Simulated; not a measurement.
Wanted: the native input for a run.

```yaml
Task: relaxation of cell and atoms
Functional: RPBE
Dispersion: D4
Potentials_or_basis: all-electron LAPW, scalar-relativistic
Basis_error_allowed: 0.001 eV/atom
k_mesh: 8 × 8 × 8
Occupations: fermi-dirac, width 0.05 eV
Spin: no spin polarisation
```

The system is HgS.

```
Hg S
1.0
     0.00000    2.79076    2.79076
     2.79076    0.00000    2.79076
     2.79076    2.79076    0.00000
Hg S
1 1
Cartesian
  0.0000 0.0000 0.0000
  2.7908 2.7908 2.7908
```

Measurements of this composition are mostly on another form, of space group No. 152.

The input as run:

input.yaml

```yaml
crystal:
  lattice:
    - [0.0, 2.790765, 2.790765]
    - [2.790765, 0.0, 2.790765]
    - [2.790765, 2.790765, 0.0]
  atoms:
    - { symbol: Hg, position: [0.0, 0.0, 0.0] }
    - { symbol: S, position: [0.5, 0.5, 0.5] }
kpoints:
  mp_grid: { grid: [8, 8, 8] }
scf:
  occupations: { method: fermi_dirac, width: 0.05 }
hamiltonian:
  xc: rpbe
  dispersion: d4
  pseudopotentials: { kind: all_electron, lapw: { basis_error: 0.001 } }
output:
  forces: true
  stress: true
relax:
  f_tol: 0.01
  max_steps: 60
  cell: {}
```

Potentials or basis: all-electron LAPW, scalar-relativistic.

Run with:

```bash
$ dft run input.yaml --threads 1 --pin off --max-ram 3072MiB --backend cpu --events-out ev --progress --plain --runs-dir out
```

It gave:

```
Relaxed volume                         : 20.50 Å³/atom
Relaxed cell                           : a = 3.870 Å, b = 3.870 Å, c = 3.870 Å, α = 60.00°, β = 60.00°, γ = 60.00°
Space group after relaxing (to 0.05 Å) : Fm-3m (No. 225)
Energy gained by relaxing              : 16.2 meV/atom
Ionic steps                            : 5
Pressure after relaxing                : 0.0 GPa
```

Run time: 17 s on 1 thread of Arm Neoverse V2 (shared host), peak memory 0.3 GiB.
